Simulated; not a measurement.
Relaxed structure of (CH3)3N on the (110) surface of AlAs, one molecule per 90.7 Å² (the molecule's atoms stand last):

```
CELL_PARAMETERS angstrom
8.01039 0.00000 0.00000
0.00000 11.32840 0.00000
0.00000 0.00000 27.00529
ATOMIC_POSITIONS crystal
Al 0.25000 0.75000 0.29624
Al 0.25000 0.25000 0.29624
Al 0.75000 0.75000 0.29624
Al 0.75000 0.25000 0.29624
As 0.50000 0.12500 0.29624
As 0.50000 0.62500 0.29624
As 0.00000 0.12500 0.29624
As 0.00000 0.62500 0.29624
Al 0.50000 0.50000 0.37039
Al 0.50000 0.00000 0.37039
Al 0.00000 0.50000 0.37039
Al 0.00000 0.00000 0.37039
As 0.75000 0.87500 0.37039
As 0.75000 0.37500 0.37039
As 0.25000 0.87500 0.37039
As 0.25000 0.37500 0.37039
Al 0.74994 0.25188 0.44796
Al 0.75075 0.75083 0.44792
Al 0.24999 0.25190 0.44796
Al 0.24922 0.75085 0.44793
As 0.99998 0.62587 0.44534
As 0.99999 0.12798 0.44456
As 0.49997 0.62708 0.44507
As 0.49996 0.12786 0.44442
Al 0.00000 0.96426 0.50114
Al 0.99997 0.46877 0.50614
Al 0.50005 0.96420 0.50094
Al 0.49986 0.46267 0.50175
As 0.25083 0.35805 0.52705
As 0.25017 0.86039 0.52672
As 0.74899 0.35813 0.52702
As 0.74988 0.86036 0.52672
C 0.14515 0.69490 0.65456
N 0.99667 0.62110 0.65596
C 0.00098 0.52692 0.62087
C 0.84283 0.68914 0.65400
H 0.15809 0.74378 0.61916
H 0.25675 0.63974 0.65939
H 0.14057 0.75931 0.68491
H 0.00042 0.56018 0.58079
H 0.89125 0.46962 0.62457
H 0.11490 0.47399 0.62490
H 0.82788 0.73762 0.61856
H 0.73543 0.62976 0.65838
H 0.84112 0.75355 0.68436
```

The calculation used an electronic-structure code, DFT PBE+D3(BJ), scalar-relativistic, plane waves, PAW. Cutoff 420 eV; k points 2×2×1 on the computed 45-atom cell (Γ-centred); Gaussian smearing, width 0.05 eV; no spin polarisation. The cell repeats along c with a dipole correction in the vacuum.

The slab and the molecular layer are also computed alone at these places.

(1) How does the adsorption energy per molecule split into interaction and deformation?

(2) How much charge moves across the plane at z = 14.96 Å, midway between slab and molecule?

(3) How does the density difference (whole less rigid parts, positive where electrons gather), summed over the plane, run along c?

## Answers

(1) E_ads = -0.400 eV: interaction of the rigid parts -0.461 eV, deformation of the slab +0.034 eV, deformation of the molecule with its lateral interactions +0.026 eV.

(2) About 0.05 electrons a cell move down to the slab; half the integral of |Δρ| is 0.26 e.

(3)
| z (Å) | Δρ (e/Å) |
| --- | --- |
| 6.05 | 0.001 |
| 6.33 | 0.001 |
| 6.47 | 0.001 |
| 6.75 | 0.001 |
| 6.89 | 0.001 |
| 7.17 | 0.001 |
| 7.31 | 0.000 |
| 7.60 | -0.001 |
| 7.74 | -0.002 |
| 8.02 | -0.002 |
| 8.16 | -0.002 |
| 8.44 | -0.001 |
| 8.58 | 0.000 |
| 8.86 | 0.001 |
| 9.14 | 0.001 |
| 9.28 | 0.001 |
| 9.56 | 0.000 |
| 9.71 | 0.000 |
| 9.99 | -0.001 |
| 10.13 | -0.001 |
| 10.41 | -0.001 |
| 10.55 | -0.001 |
| 10.83 | 0.002 |
| 10.97 | 0.004 |
| 11.25 | 0.005 |
| 11.39 | 0.004 |
| 11.67 | 0.001 |
| 11.81 | -0.001 |
| 12.10 | -0.004 |
| 12.38 | -0.004 |
| 12.52 | -0.004 |
| 12.80 | -0.002 |
| 12.94 | -0.002 |
| 13.22 | 0.000 |
| 13.36 | 0.002 |
| 13.64 | 0.006 |
| 13.78 | 0.006 |
| 14.07 | 0.011 |
| 14.21 | 0.020 |
| 14.49 | 0.047 |
| 14.63 | 0.062 |
| 14.91 | 0.095 |
| 15.19 | 0.105 |
| 15.33 | 0.095 |
| 15.61 | 0.039 |
| 15.75 | 0.001 |
| 16.03 | -0.057 |
| 16.18 | -0.071 |
| 16.46 | -0.062 |
| 16.60 | -0.038 |
| 16.88 | -0.022 |
| 17.02 | -0.037 |
| 17.30 | -0.046 |
| 17.44 | -0.036 |
| 17.72 | 0.006 |
| 17.86 | -0.008 |
| 18.14 | -0.036 |
| 18.43 | -0.029 |
| 18.57 | -0.024 |
| 18.85 | -0.014 |
| 18.99 | -0.011 |
| 19.27 | -0.006 |
| 19.41 | -0.004 |
| 19.69 | -0.002 |
| 19.83 | -0.002 |
| 20.11 | -0.001 |
| 20.25 | -0.001 |
| 20.54 | 0.000 |
| 20.68 | 0.000 |
| 20.96 | 0.000 |

Wall time of the runs, where recorded: PBE+D3(BJ) cell relaxation (2 atoms), 1.8 s; PBE+D3(BJ) single point (3 runs, 13 to 45 atoms), 7.6 to 72 s each; PBE+D3(BJ) relaxation (4 runs, 13 to 45 atoms), 24 s to 25 min each. They ran on 4 threads of Arm Neoverse V1 or Arm Neoverse V2. Launch command of the longest: `dft run input.yaml --threads 4 --pin off --max-ram 10240MiB --backend cpu --events-out ev --progress --plain --runs-dir out`. Each time covers all that its run computed. The hosts were shared with other jobs. The program was a development build.
